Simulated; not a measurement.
## Calculated ²³Na nuclear quadrupole resonance for Na₂SO₄

Cell: an entry of the Crystallography Open Database (COD), atoms as given.

```cif
data_Na2SO4
_symmetry_space_group_name_H-M 'Cmcm'
_symmetry_Int_Tables_number 63
_cell_length_a 5.5900
_cell_length_b 8.9300
_cell_length_c 6.9800
_cell_angle_alpha 90.000
_cell_angle_beta 90.000
_cell_angle_gamma 90.000
loop_
_atom_site_label
_atom_site_type_symbol
_atom_site_symmetry_multiplicity
_atom_site_Wyckoff_symbol
_atom_site_fract_x
_atom_site_fract_y
_atom_site_fract_z
Na1 Na 4 c 0.5000 0.6850 0.2500
Na3 Na 4 b 0.5000 0.0000 0.0000
S S 4 c 0.5000 0.3470 0.2500
O7 O 8 g 0.7800 0.9470 0.2500
O11 O 8 f 0.5000 0.2500 0.0720
```

One atom of each set is listed; the run and its k-mesh use a cell of 14 atoms with edges of 5.27, 5.27, 6.98 Å.

All values are calculated (DFT, PBE, plane waves and PAW, scalar-relativistic, 420 eV cutoff, Γ-centred 5×5×4 k-points, Fermi–Dirac smearing 0.02 eV), not measured.

²³Na: I = 3/2, Q = 104.0 mb (year-2017 value). Static lattice, zero field.

(1) At which frequencies do the ²³Na NQR lines lie?

Answers

(1) For I = 3/2 there is one line, ν = (|C_Q|/2)(1 + η²/3)^½.

```
site  atoms  V_zz (10²¹ V/m²)  C_Q (MHz)     η  line frequencies (MHz)
 Na1      2             -1.25      -3.13  0.69                    1.69
 Na3      2             -0.58      -1.47  0.07                   0.734
```

The largest force is 1.5 eV/Å, so the atoms aren't at the calculated equilibrium and relaxing them would move these values.

A run of the calculation behind this (14 atoms in its input) needed 30 s (wall time) on one thread of Arm Neoverse V1. Command: `dft run input.yaml --threads 1 --pin off --max-ram 2560MiB --backend cpu --events-out ev --progress --plain --runs-dir out`. The host was shared with other jobs. The program was a development build.
